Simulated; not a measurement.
# CoPd under changes of volume

One of the cells (13.473 Å³/atom); the others are scaled copies at fixed shape and fractional positions:

```
Pd Co
1.0
     1.34593    0.77707    4.29392
    -1.34593    0.77707    4.29392
     0.00000   -1.55415    4.29392
Pd Co
1 1
Cartesian
  0.0000 0.0000 6.4409
  0.0000 0.0000 0.0000
```

The cell comes from a database or a generator and needn't be the stable form of this composition.

| Quantity | Value |
| --- | --- |
| Program | unnamed code |
| Functional | LDA |
| Potentials or basis | all-electron LAPW, scalar-relativistic |
| Cutoff | 280 eV (chosen from the basis error) |
| Basis error allowed | 0.001 eV/atom |
| k mesh | 11 × 11 × 11 |
| Occupations | fermi-dirac, width 0.05 eV |
| Spin | collinear spin, ferromagnetic start |
| Starting moments | [0.0, 2.0] μB |

| volume (Å³/atom) | energy over the lowest point (meV/atom) | pressure (GPa) | moment (μB per cell) |
| --- | --- | --- | --- |
| 12.665 | 0.00 | -5.2 | 2.14 |
| 12.934 | 12.43 | -9.4 | 2.15 |
| 13.203 | ? | ? | ? |
| 13.473 | 56.22 | -16.3 | 2.17 |
| 13.742 | 86.07 | -19.1 | 2.17 |
| 14.012 | 120.36 | -21.5 | 2.18 |
| 14.281 | 158.50 | -23.6 | 2.18 |

What does the run at 13.203 Å³/atom give?

Energy over the lowest point 31.43 meV/atom; pressure -13.0 GPa; moment 2.16 μB per cell.

Worked out: A Birch-Murnaghan fit of order 3 (a polynomial in V^(-2/3)) to the other rows has its minimum at 12.37 Å³/atom, just outside them, with B0 = V·E''(V) = 235 GPa and B' = 4.9 at fixed shape and positions, which overstates the stiffness. It gives 31.41 meV/atom at 13.203 Å³/atom, against the run's 31.43, and -dE/dV = -13.1 GPa, against -13.0. A straight line through the other rows of the moment, of slope 0.0256 μB per Å³/atom, gives 2.16 μB, against the run's 2.16.

Energies are extrapolated to zero smearing.

Timing: 7 timed runs behind this (LDA single point; inputs of 2 atoms) took 47 to 55 s of wall time each (median 50 s), on 2 threads of Arm Neoverse V2. Launch command: `dft run input.yaml --threads 2 --pin off --max-ram 6144MiB --backend cpu --events-out ev --progress --plain --runs-dir out`. The hosts were shared with other jobs. The program was a development build.
